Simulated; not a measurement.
# TeO₂: field gradients at two levels of theory

Cell: a COD entry, ions relaxed with PBE at fixed cell.

```cif
data_TeO2
_symmetry_space_group_name_H-M 'P4_12_12'
_symmetry_Int_Tables_number 92
_cell_length_a 4.8122
_cell_length_b 4.8122
_cell_length_c 7.6157
_cell_angle_alpha 90.000
_cell_angle_beta 90.000
_cell_angle_gamma 90.000
loop_
_atom_site_label
_atom_site_type_symbol
_atom_site_symmetry_multiplicity
_atom_site_Wyckoff_symbol
_atom_site_fract_x
_atom_site_fract_y
_atom_site_fract_z
Te Te 4 a 0.0207 0.0207 0.0000
O O 8 b 0.1374 0.2531 0.1908
```

One atom of each set is listed.

First run. All values are calculated (DFT, PBE, plane waves and PAW, scalar-relativistic, 420 eV cutoff, Γ-centred 4×4×3 k-points, Fermi–Dirac smearing 0.02 eV), not measured.

| site | V_zz (10²¹ V/m²) | η |
| --- | --- | --- |
| Te | -42.7 | 0.33 |
| O | 12.24 | 0.49 |

Second run. The same atoms and settings, except that the functional is r2SCAN and the cutoff is 500 eV.

Task: What does the second run give?

Result: 

| site | V_zz | η | change of V_zz |
| --- | --- | --- | --- |
| Te | -46.3 | 0.34 | -3.59 |
| O | 12.72 | 0.49 | +0.48 |

The largest change of V_zz is on Te, from -42.7 to -46.3. In per cent, |V_zz| changes by +8 on Te, +4 on O (all sites that start above 0.5).

Without spin–orbit coupling the gradients at and beside Te can be off by some per cent, at some sites by more.
For the second run: The largest force is 0.7 eV/Å, so the atoms aren't at the calculated equilibrium and relaxing them would move these values.

Cost: of two timed runs behind this (inputs of 12 atoms), the shorter took 32 s of wall time and the longer 34 s, on one thread of Arm Neoverse V2. Launch command: `dft run input.yaml --threads 1 --pin off --max-ram 2560MiB --backend cpu --events-out ev --progress --plain --runs-dir out`. The hosts were shared with other jobs. The program was a development build.
